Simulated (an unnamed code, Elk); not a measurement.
GaSb: a sweep of one setting

```yaml
crystal:
  lattice:
    - [0.00000, 3.05900, 3.05900]
    - [3.05900, 0.00000, 3.05900]
    - [3.05900, 3.05900, 0.00000]
  atoms:
    - { symbol: Ga, position: [0.00000, 0.00000, 0.00000] }
    - { symbol: Sb, position: [0.75000, 0.75000, 0.75000] }
```

Atoms are numbered in the order listed.

The cell is COD entry 9008847, as deposited and not checked against the literature; nothing was relaxed. It differs from other determinations.

Spin–orbit coupling is left out, though it moves levels of the heavy atoms by tenths of an eV or more.

Sphere radii of the base run: Ga 2.21, Sb 2.40 bohr.

Computed with Elk 11.2.3 with local patches, DFT, PBE, all-electron APW+lo, Dirac cores, scalar-relativistic bands.

Settings: a Γ-centred 8×8×8 k mesh, Fermi–Dirac smearing of 0.0272 eV, R·Kmax = 8 on the mean sphere radius, lmax = 10, no spin polarisation; the unnamed code's LAPW agrees with Elk's plain run of this crystal within 0.15 eV in the gap (where the two part, Elk's levels and gaps are left out). One setting is then changed at a time.

The energy still moves near the base value, so the base itself isn't converged in absolute energy; differences converge sooner.

| rgkmax | free energy less the base's (meV/atom) | charge in the sphere of Ga1 (e) | loops | basis size at Γ |
| --- | --- | --- | --- | --- |
| 8.0 (base) | 0.0 | 29.273 | 17 | 317 |
| 5 | ? | 29.220 | 16 | 93 |
| 6 | 936 | 29.251 | 16 | 147 |
| 7 | 224 | 29.267 | 16 | 203 |
| 4.5 | 4411 | 29.200 | 17 | 93 |
| 6.5 | ? | 29.260 | 16 | 171 |

Task: Fill in "free energy less the base's (meV/atom)" for the row "5".

Result: 2775.

Task: Fill in "free energy less the base's (meV/atom)" for the row "6.5".

Result: 482.

Wall times with 2 atoms in the input: unnamed code, 41 s, on one thread of Arm Neoverse V1 or Arm Neoverse V2 (where recorded). The times give a sense of scale. Some hosts were shared with other jobs. The unnamed code was a development build.
